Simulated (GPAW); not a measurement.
## Fe in GPAW: the effect of target pressure

Crystal: Fe.

```xyz
1
Lattice="-1.4430 1.4430 1.4430 1.4430 -1.4430 1.4430 1.4430 1.4430 -1.4430" Properties=species:S:1:pos:R:3 pbc="T T T"
Fe    0.0000    0.0000    0.0000
```

Alike in all runs:

```yaml
Program: GPAW 26.7.0
Task: relaxation of cell and atoms
Functional: PBEsol
Potentials_or_basis: PAW data sets generated in the run's folder for this functional
Cutoff: 600 eV
Basis: pw
k_mesh: 10 × 10 × 10
Occupations: fermi-dirac, width 0.05 eV
Spin: collinear spin, ferromagnetic start
Starting_moments: "[3.0] μB"
```

Each run relaxes the cell or the atoms first.

| target pressure | target pressure | relaxed volume (Å³/atom) | moment (μB) |
| --- | --- | --- | --- |
| 0 GPa | - | 10.98 | 2.13 |
| 2 GPa | 2 GPa | 10.89 | 2.12 |
| 5 GPa | 5 GPa | 10.77 | 2.11 |
| 10 GPa | 10 GPa | 10.56 | 2.09 |
| 20 GPa | 20 GPa | 10.18 | 2.00 |
| 30 GPa | 30 GPa | ? | ? |

Task: What does the run with target pressure 30 GPa give?

Result: Relaxed volume 9.88 Å³/atom; moment 1.93 μB.

Worked out: In Murnaghan's law V^(-B') rises as a straight line in P. The other rows fit best with B' = 2.0, V0 = 10.98 Å³/atom and B0 = 245 GPa, which gives 9.84 Å³/atom at 30 GPa, against the run's 9.88. A parabola through the other rows of the moment, of slope -0.0156 μB per GPa there, extrapolates to 1.87 μB, against the run's 1.93.

Caveats: each step starts from the last one's moments, so a moment once lost doesn't come back; the real-space grid changes only in steps as the cell moves; the volume moved by over 15 % at a fixed basis, so the end points are rough (some runs).

Timing: 6 timed runs behind this (PBEsol cell relaxation) took 47 to 49 s of wall time each (median 48 s), on one thread of Arm Neoverse V1. The hosts were shared with other jobs.
